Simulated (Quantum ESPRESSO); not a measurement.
A calculation with Quantum ESPRESSO 7.5 of LaAg (ASE script, structure from a POSCAR):

The input run.py:

```python
import numpy as np
from ase.calculators.espresso import Espresso, EspressoProfile
from ase.io import read

atoms = read('POSCAR')

input_data = {
    'control': {'calculation': 'scf', 'prefix': 'pwscf', 'outdir': './tmp', 'tprnfor': True, 'tstress': True, 'disk_io': 'nowf'},
    'system': {'ecutwfc': 56.0, 'ecutrho': 448.0, 'nbnd': 22, 'occupations': 'smearing', 'smearing': 'fd', 'degauss': 0.00367493},
    'electrons': {'conv_thr': 4e-10, 'electron_maxstep': 120, 'mixing_beta': 0.5},
}
pseudopotentials = {'Ag': 'ag_pbesol_v1.4.uspp.F.UPF', 'La': 'la_pbesol_v1.uspp.F.UPF'}
profile = EspressoProfile(command='mpirun -n 2 pw.x -nk 2', pseudo_dir='pseudo')
dft = Espresso(profile=profile, input_data=input_data, pseudopotentials=pseudopotentials, kpts=(7, 7, 7), koffset=(0, 0, 0))
atoms.calc = dft

print(f'energy {atoms.get_potential_energy():.8f} eV')
print('forces (eV/A)')
print(np.round(atoms.get_forces(), 6))
print('stress (eV/A^3, Voigt)')
print(np.round(atoms.get_stress(), 8))
print(f'Fermi level {dft.get_fermi_level():.4f} eV')
```

Contents of POSCAR:

```
LaAg
1.0
    3.7600000000      0.0000000000      0.0000000000
    0.0000000000      3.7600000000      0.0000000000
    0.0000000000      0.0000000000      3.7600000000
La Ag
1 1
Direct
    0.5000000000      0.5000000000      0.5000000000
    0.0000000000      0.0000000000      0.0000000000
```

Potentials or basis: GBRV 1.5 PBEsol.

The run is started by

```console
$ OMP_NUM_THREADS=1 python run.py
```

**Question.** Write the same calculation in another form: native input, structure typed inline.

**Answer.** As run:

pw.in

```
&CONTROL
  calculation = 'scf'
  prefix = 'pwscf'
  outdir = './tmp'
  pseudo_dir = './pseudo'
  tprnfor = .true.
  tstress = .true.
  disk_io = 'low'
/
&SYSTEM
  ibrav = 0
  nat = 2
  ntyp = 2
  ecutwfc = 56
  ecutrho = 448
  nbnd = 22
  occupations = 'smearing'
  smearing = 'fd'
  degauss = 0.00367493
/
&ELECTRONS
  conv_thr = 4d-10
  electron_maxstep = 120
  mixing_beta = 0.5
/
ATOMIC_SPECIES
La   138.9055 la_pbesol_v1.uspp.F.UPF
Ag   107.8682 ag_pbesol_v1.4.uspp.F.UPF
CELL_PARAMETERS angstrom
   3.7600000000    0.0000000000    0.0000000000
   0.0000000000    3.7600000000    0.0000000000
   0.0000000000    0.0000000000    3.7600000000
ATOMIC_POSITIONS crystal
La     0.5000000000    0.5000000000    0.5000000000
Ag     0.0000000000    0.0000000000    0.0000000000
K_POINTS automatic
7 7 7 0 0 0
```

The input pp_density.in:

```
&INPUTPP
  prefix = 'pwscf'
  outdir = './tmp'
  filplot = 'density.dat'
  plot_num = 0
/
&PLOT
  nfile = 1
  filepp(1) = 'density.dat'
  iflag = 3
  output_format = 6
  fileout = 'density.cube'
/
```

Contents of pp_potential.in:

```
&INPUTPP
  prefix = 'pwscf'
  outdir = './tmp'
  filplot = 'potential.dat'
  plot_num = 11
/
&PLOT
  nfile = 1
  filepp(1) = 'potential.dat'
  iflag = 3
  output_format = 6
  fileout = 'potential.cube'
/
```

Potentials or basis: GBRV 1.5 PBEsol.

Run with:

```bash
$ OMP_NUM_THREADS=1 mpirun -n 2 pw.x -nk 2 -in pw.in > pw.out
$ OMP_NUM_THREADS=1 mpirun -n 1 pp.x -in pp_density.in > pp_density.out
$ OMP_NUM_THREADS=1 mpirun -n 1 pp.x -in pp_potential.in > pp_potential.out
```

Both were run:

|  | ASE script, structure from a POSCAR | native input, structure typed inline |
| --- | --- | --- |
| Pressure | -0.5 GPa | -0.5 GPa |
| Band gap on the k mesh | none (metal or under the smearing width) | none (metal or under the smearing width) |

Keys that steer only the numerical path or the files written may differ.

Cost: of two timed runs behind this (PBEsol single point; inputs of 2 atoms), the shorter took 33 s of wall time and the longer 37 s, on 2 MPI ranks of Arm Neoverse V2. The hosts were shared with other jobs, which can slow a run.
